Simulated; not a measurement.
A 4-atom cell of ScCuO2 started from a crystallographic database, relaxed with r2SCAN, was run in a plane-wave code under altered settings. All numbers are computed, without spin polarisation but where a row says otherwise.

```xyz
4
Lattice="1.6079 0.9283 5.6769 -1.6079 0.9283 5.6769 0.0000 -1.8567 5.6769" Properties=species:S:1:pos:R:3 pbc="T T T"
Sc    0.0000    0.0000    8.5153
Cu    0.0000    0.0000    0.0000
O     0.0000    0.0000    1.8216
O     0.0000    0.0000   15.2090
```

The base run's other keys:
```yaml
kpoints:
  mp_grid: { grid: [6, 6, 6] }
hamiltonian:
  xc: r2scan
scf:
  occupations: { method: fixed }
  n_extra_bands: 5
```

It takes 9 iterations with 1275 plane waves at 500 eV and 32 k points, and leaves a mean stress of 0.00 GPa. The gap over this mesh is 2.465 eV. It ran on 4 threads of Arm Neoverse N1, on a shared host.

Outcomes, with energy and stress as changes against the base:
```csv
setting,outcome,ΔF (meV/atom),Δ mean stress (GPa),gap on the mesh (eV),iterations,wall time
scf.mixing.ndim: 30,converged,0.0,0.00,2.465,9,3.7 s
scf.occupations: fermi_dirac 0.2,converged,-0.1,0.00,2.467,8,3.6 s
basis.ecutrho_ratio: 8,converged,0.0,0.00,2.465,9,5.1 s
scf.n_extra_bands: 1,converged,0.0,0.00,2.465,8,3.4 s
accuracy: low,converged,0.0,0.00,2.465,9,3.4 s
basis.ecutwfc: 250,"converged, warned",+1515,-2.00,2.697,10,2 s
scf.convergence.dr2_threshold: 1e-12,converged,0.0,0.00,2.466,13,4.6 s
basis.ecutwfc: 900,converged,-4.1,-0.03,2.465,9,8.6 s
hamiltonian.dispersion: d3bj,"converged, warned",-123,-1.58,2.465,9,3.9 s
hamiltonian.dispersion: rvv10,converged,–,-1.25,2.445,8,6 s
scf.occupations: methfessel_paxton 0.5,converged,0.0,0.00,2.465,9,3.8 s
hamiltonian.xc: pbesol (cutoff then 420 eV),converged,–,-2.24,2.192,7,1.4 s
"kpoints.mp_grid.grid: [8, 8, 1]","converged, warned",+1.5,-0.42,2.501,8,2.8 s
scf.convergence.dr2_threshold: 0.0,refused,–,–,–,–,0.03 s
```
A dash marks a value that wasn't obtained or can't be compared. Stress is positive in compression. Its mean hides that meshes of lower symmetry stress the axes unequally. The base took 3.8 s.

- basis.ecutwfc: 250. 441 plane waves in place of 1275. The free energy moves by +1515 meV an atom, the mean stress by -2.00 GPa and the gap on the mesh by +0.232 eV (to 2.697). The basis is too small: these are errors of the cutoff. Warned: cutoff below recommended.
- hamiltonian.dispersion: d3bj. The free energy moves by -123 meV an atom, the mean stress by -1.58 GPa and the gap on the mesh by 0.000 eV (to 2.465). A pairwise correction adds to energy, forces and stress after the SCF and leaves the bands alone. Warned: dispersion damping borrowed.
- hamiltonian.dispersion: rvv10. The mean stress moves by -1.25 GPa and the gap on the mesh by -0.021 eV (to 2.445).
- hamiltonian.xc: pbesol. The cutoff follows the functional, from 500 to 420 eV. The mean stress moves by -2.24 GPa and the gap on the mesh by -0.273 eV (to 2.192). It's another functional on the same cell, so totals aren't comparable.
- kpoints.mp_grid.grid: [8, 8, 1]. The free energy moves by +1.5 meV an atom, the mean stress by -0.42 GPa (single components by up to 1.9) and the gap on the mesh by +0.035 eV (to 2.501). The mesh breaks the crystal's symmetry, so the stress, and any force that symmetry no longer fixes, lose it too. The mesh is too coarse. Warned: symmetry narrowed by mesh.
- scf.convergence.dr2_threshold: 0.0. The input is refused before any iteration. Error: invalid value for `scf.convergence.dr2_threshold`: must be finite and > 0; got 0 eV

Within 1 meV an atom, 0.1 GPa and 0.005 eV of the base stay: scf.mixing.ndim: 30; scf.occupations: fermi_dirac 0.2; basis.ecutrho_ratio: 8; scf.n_extra_bands: 1; accuracy: low; scf.convergence.dr2_threshold: 1e-12; scf.occupations: methfessel_paxton 0.5.
